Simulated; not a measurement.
The system is Zr.

```
CELL_PARAMETERS angstrom
-1.81000 1.81000 1.81000
1.81000 -1.81000 1.81000
1.81000 1.81000 -1.81000
ATOMIC_POSITIONS crystal
Zr 0.00000 0.00000 0.00000
```

This isn't the form of Zr at room conditions, which is hcp.

```yaml
Program: an electronic-structure code
Task: relaxation of cell and atoms
Functional: r2SCAN
Potentials_or_basis: built-in PAW
Cutoff: "500 eV (not typed: the program's choice for these potentials)"
k_mesh: 10 × 10 × 10
Occupations: fermi-dirac, width 0.05 eV
Spin: no spin polarisation
```

At the start: volume 23.72 Å³/atom.

Problem. Where does the relaxation end?

Solution. It ends after 4 steps and the volume is 22.93 Å³/atom (-3.3 %); space group Im-3m (No. 229, to 0.05 Å).

The path:
```tsv
step	energy change (eV)	largest force (eV/Å)	volume (Å³)
1	0.0000	0.0000	23.72
2	-0.0045	0.0000	22.39
3	-0.0074	0.0000	22.93
4	-0.0069	0.0000	22.93
```

Final structure:
```yaml
crystal:
  lattice:
    - [-1.78964, 1.78964, 1.78964]
    - [1.78964, -1.78964, 1.78964]
    - [1.78964, 1.78964, -1.78964]
  atoms:
    - { symbol: Zr, position: [0.00000, 0.00000, 0.00000] }
```

Caveat: the plane-wave basis is chosen anew once the cell has moved, so the energies of steps on either side of that aren't comparable; the PAW data sets come from PBE, with cores solved anew for the run's functional, which leaves a small shift of forces and pressure.

The r2SCAN cell relaxation behind this needed 4.3 s of wall time on 2 threads of Arm Neoverse V1, with a peak memory of 0.35 GiB. Launch command: `dft run input.yaml --threads 2 --pin off --max-ram 5632MiB --backend cpu --events-out ev --progress --plain --runs-dir out`. The host was shared, and the program was a development build.
